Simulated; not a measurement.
**SnPt: strain energy, fitted**

SnPt, P6_3/mmc, a = 4.124 Å, c = 5.439 Å. The structure is a COD entry; whether it is the stable form wasn't checked. The program: PBEsol, PAW, 420 eV, Γ-centred 12×12×10 mesh on 4 atoms, Gaussian smearing 0.10 eV; no spin polarisation. Series: uniaxial strain along c, with a, b and atoms relaxed; x is the strain in per cent. y is the free energy over the unstrained cell, V0 = 20.029 Å³/atom.

| x (%) | y (meV/atom) |
| --- | --- |
| -3.0 | 16.87 |
| -2.0 | 7.28 |
| -1.0 | ? |
| 0.0 | 0.00 |
| 1.0 | 1.51 |
| 2.0 | 5.94 |
| 3.0 | 12.93 |

Problem. Fit y = c2 x² + c3 x³ to the other rows, turn c2 into a modulus, and predict the missing energy.

Solution. Least squares on the rows shown. y = 1.6547 x² − 0.073878 x³. In eV per unit strain² c2 is 16.55; this is Young's modulus along the axis (E = ½ Y V0 ε²): 2 × 16.55 × 160.2 / (20.029) = 265 GPa. The unstrained cell keeps some stress along the strain, worth a slope of -0.09 meV/atom per %, which the form leaves out. At x = -1.0 the fit asked for gives 1.73 meV/atom. The run gave 1.79 meV/atom, so the fit is 0.06 meV/atom too low, within the rms miss on the fitted rows (0.06 meV/atom).

Spin–orbit coupling is left out, which can shift energies with elements as heavy as these.

Wall time of the runs with 4 atoms in the input, where recorded: PBEsol single point, 16 s; PBEsol cell relaxation (6 runs), 2.6 to 2.8 min each. They ran on one thread of Arm Neoverse V1. The times give a sense of scale, and aren't a controlled comparison. The hosts were shared, and the program was a development build.
